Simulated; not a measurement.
## ⁷⁹Br NMR of the central transition in NaH4BrO2

Cell: a computed structure from the Materials Project (it need not be an observed phase).

Space group P2_1/c (No. 14); a = 6.6437, b = 10.4712, c = 6.8005 Å, β = 113.45°.

```
site  Wyckoff  site symmetry       x       y       z
  Na       4e              1  0.0131  0.6677  0.9567
  H5       4e              1  0.2348  0.9625  0.8652
  H9       4e              1  0.3648  0.0158  0.7350
 H13       4e              1  0.6415  0.7896  0.5846
 H17       4e              1  0.7746  0.5979  0.2228
  Br       4e              1  0.2993  0.8854  0.2102
 O25       4e              1  0.7834  0.0107  0.2803
 O26       4e              1  0.2085  0.3142  0.8221
```

One atom of each set is listed.

Level of theory: DFT, PBE, plane waves and PAW, scalar-relativistic, 420 eV cutoff, Γ-centred 4×2×4 k-points, Fermi–Dirac smearing 0.02 eV.

⁷⁹Br has I = 3/2 and Q = 308.7 mb (Pyykkö 2018); at 9.4 T its Larmor frequency is ν₀ = 100.6 MHz. Only the quadrupole interaction is simulated: positions count from each site's isotropic chemical shift, and shift anisotropy, dipolar and J coupling are left out.

Question: What does the ⁷⁹Br spectrum (static powder) show for each site?

Answer: 

| site | first shell | C_Q (MHz) | η | P_Q (MHz) | δ_QIS (ppm) | breadth (kHz) |
| --- | --- | --- | --- | --- | --- | --- |
| Br | 3 H at 2.35–2.36 Å; also 2 Na at 3.03–3.04 Å | 23.4 | 0.57 | 24.6 | -1495 | 1071 |

δ_QIS = −(ν_Q²/30ν₀²)[I(I+1) − 3/4](1 + η²/3) × 10⁶ ppm with ν_Q = 3|C_Q|/[2I(2I−1)]; it falls as 1/B₀² in ppm, and the breadth as 1/B₀ in kHz.

A run of the calculation behind this (32 atoms in its input) took 95 s of wall time on one thread of Arm Neoverse V1. Command: `dft run input.yaml --threads 1 --pin off --max-ram 2560MiB --backend cpu --events-out ev --progress --plain --runs-dir out`. The host was shared with other jobs. The program was a development build.
